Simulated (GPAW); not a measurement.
The system is HfPbO3.

```
Pb Hf O
1.0
     4.15548    0.00000    0.00000
     0.00000    4.15548    0.00000
     0.00000    0.00000    4.15548
Pb Hf O
1 1 3
Direct
  0.00000 0.00000 0.00000
  0.50000 0.50000 0.50000
  0.50000 0.50000 0.00000
  0.50000 0.00000 0.50000
  0.00000 0.50000 0.50000
```

The cell comes from a database or a generator and needn't be the stable form of this composition.

```yaml
Program: GPAW 26.7.0
Task: relaxation of cell and atoms
Functional: PBEsol
Dispersion: D3
Potentials_or_basis: PAW data sets generated in the run's folder for this functional
Cutoff: 800 eV
Basis: pw
k_mesh: 6 × 6 × 6
Occupations: fermi-dirac, width 0.05 eV
Spin: no spin polarisation
```

At the start: pressure -5.1 GPa; volume 14.35 Å³/atom.

**Question.** How do energy, volume and symmetry change on relaxing?

**Answer.** Over 3 steps the energy falls by 6.9 meV/atom and the volume is 13.90 Å³/atom (-3.1 %); space group Pm-3m (No. 221, to 0.05 Å).

The path:
```csv
step,energy change (eV),largest force (eV/Å),pressure (GPa),volume (Å³)
1,0.0000,0.0000,-5.15,71.76
2,-0.0083,0.0000,-4.53,71.47
3,-0.0344,0.0000,0.20,69.51
```

Final structure:
```
Pb Hf O
1.0
     4.11160    0.00000    0.00000
     0.00000    4.11160    0.00000
     0.00000    0.00000    4.11160
Pb Hf O
1 1 3
Direct
  0.00000 0.00000 0.00000
  0.50000 0.50000 0.50000
  0.50000 0.50000 0.00000
  0.50000 0.00000 0.50000
  0.00000 0.50000 0.50000
```

Caveat: the real-space grid changes only in steps as the cell moves.

The PBEsol+D3 cell relaxation behind this (5 atoms in its input) needed 4.6 min on one thread of Intel Xeon at 2.5 GHz (Skylake/Cascade Lake). The host was shared with other jobs.
